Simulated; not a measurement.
Clean, relaxed (001) surface of As, space group R-3m (No. 166) (top face towards +c; atoms held fixed, by place in the list: 1, 2, 3):

```yaml
crystal:
  lattice:
    - [3.78423, 0.00000, 0.00000]
    - [-1.89211, 3.27724, 0.00000]
    - [0.00000, 0.00000, 25.01435]
  atoms:
    - { symbol: As, position: [0.33333, 0.66667, 0.33980] }
    - { symbol: As, position: [0.66667, 0.33333, 0.39121] }
    - { symbol: As, position: [0.00000, 0.00000, 0.47430] }
    - { symbol: As, position: [0.33333, 0.66667, 0.52561] }
    - { symbol: As, position: [0.66667, 0.33333, 0.61010] }
    - { symbol: As, position: [0.00000, 0.00000, 0.66232] }
```

The calculation used DFT PBE+D3(BJ), scalar-relativistic, plane waves, PAW. Cutoff 420 eV; k points 9×9×1 on the computed 6-atom cell (Γ-centred); Gaussian smearing, width 0.10 eV; no spin polarisation. The cell repeats along c with a dipole correction in the vacuum.

CO is put at the bridge (As-As) at (0.50, 0.00) site, one adsorbate per 12.4 Å², and relaxed. E_ads counts from the clean slab and the free adsorbate (spin-polarised where it has unpaired electrons); negative means bound. Heights count from the highest slab atom after relaxation. Bonded neighbours lie within 1.25 times the sum of covalent radii (1.35 for H) and, on that scale, within 12 % of the closest. With the adsorbate the cell is lengthened along c to keep the vacuum.

Task: How strongly does it bind, and where does its anchoring atom end?

Result: -0.19 eV; at (0.41, 0.83), 0 bonded neighbours.

Task: How high does its anchoring atom sit over the highest slab atom, and what is the shortest contact with the surface?

Result: 2.69 Å; C–As 3.34 Å.

Task: The clean face has a work function of 4.50 eV. How does the adsorbate change it?

Result: By -0.11 eV.

Task: Does the adsorbate stay in one piece?

Result: Yes.

Each end is the local minimum or symmetric point that its start leads to.

For at least one of the starts the bottom face's work function also shifts by over 0.1 eV: the slab is too thin to screen the adsorbate, so the work functions aren't converged with thickness.

Wall time of the runs, where recorded: PBE+D3(BJ) cell relaxation (2 atoms), 92 s; PBE+D3(BJ) relaxation (5 runs, 2 to 8 atoms), 35 s to 6.5 min each. They ran on one thread of Intel Xeon 6975P-C (Granite Rapids) or Intel Xeon Platinum 8259CL (Skylake/Cascade Lake), where recorded. Launch command of the longest: `dft run input.yaml --threads 1 --pin off --max-ram 3072MiB --backend cpu --events-out ev --progress --plain --runs-dir out`. This isn't a like-for-like benchmark. Some hosts were shared, and the program was a development build.
